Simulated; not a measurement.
Crystal: EuFe2As2.

```
Eu As Fe
1.0
     0.00000    2.77730    6.02950
     2.74915    0.00000    6.02950
     2.74915    2.77730    0.00000
Eu As Fe
1 2 2
Direct
  0.00000 0.00000 0.00000
  0.63680 0.63680 0.36320
  0.36320 0.36320 0.63680
  0.25000 0.25000 0.25000
  0.75000 0.75000 0.75000
```

```yaml
Program: an electronic-structure code
Task: relaxation of cell and atoms
Functional: BLYP
Potentials_or_basis: built-in PAW
Cutoff: "420 eV (not typed: the program's choice for these potentials)"
k_mesh: 7 × 7 × 7
Occupations: fermi-dirac, width 0.05 eV
Spin: collinear spin, ferromagnetic start
Starting_moments: "[7.0, 0.0, 0.0, 3.0, 3.0] μB"
```

At the start: volume 18.41 Å³/atom.

Problem. Where does the relaxation end?

Solution. It ends after 8 steps and the volume is 18.59 Å³/atom (+0.9 %); space group I4/mmm (No. 139, to 0.05 Å); moment 6.80 μB per cell.

The path:
| step | energy change (eV) | largest force (eV/Å) | volume (Å³) |
| --- | --- | --- | --- |
| 1 | 0.0000 | 0.6763 | 92.07 |
| 2 | -0.0441 | 0.1843 | 95.64 |
| 3 | -0.0654 | 0.1984 | 94.17 |
| 4 | -0.0905 | 0.0073 | 93.12 |
| 5 | -0.0989 | 0.0797 | 92.31 |
| 6 | -0.1000 | 0.0374 | 92.58 |
| 7 | -0.1004 | 0.0008 | 92.94 |
| 8 | -0.1013 | 0.0006 | 92.94 |

Final structure:
```cif
data_structure
_symmetry_space_group_name_H-M 'P 1'
_symmetry_Int_Tables_number 1
_cell_length_a 6.4624
_cell_length_b 6.4622
_cell_length_c 3.9992
_cell_angle_alpha 71.977
_cell_angle_beta 71.974
_cell_angle_gamma 36.049
_cell_volume 92.94
loop_
_atom_site_label
_atom_site_type_symbol
_atom_site_fract_x
_atom_site_fract_y
_atom_site_fract_z
_atom_site_occupancy
Eu1 Eu 0.00000 0.00000 0.00000 1
As1 As 0.64537 0.64537 0.35463 1
As2 As 0.35463 0.35463 0.64537 1
Fe1 Fe 0.25000 0.25000 0.25000 1
Fe2 Fe 0.75000 0.75000 0.75000 1
```

Caveat: the plane-wave basis is chosen anew once the cell has moved, so the energies of steps on either side of that aren't comparable; without U or exact exchange the f levels are misplaced, which can close gaps and shift moments and volumes; only a ferromagnetic start was run, and an antiferromagnetic order may lie lower in energy; the PAW data sets come from PBE, with cores solved anew for the run's functional, which leaves a small shift of forces and pressure.

Time and hardware: the BLYP cell relaxation behind this (5 atoms in its input) took 2.5 min of wall time on 2 threads of Intel Xeon 6975P-C (Granite Rapids), with a peak memory of 1 GiB. Launch command: `dft run input.yaml --threads 2 --pin off --max-ram 5632MiB --backend cpu --events-out ev --progress --plain --runs-dir out`. The host was shared with other jobs. The program was a development build.
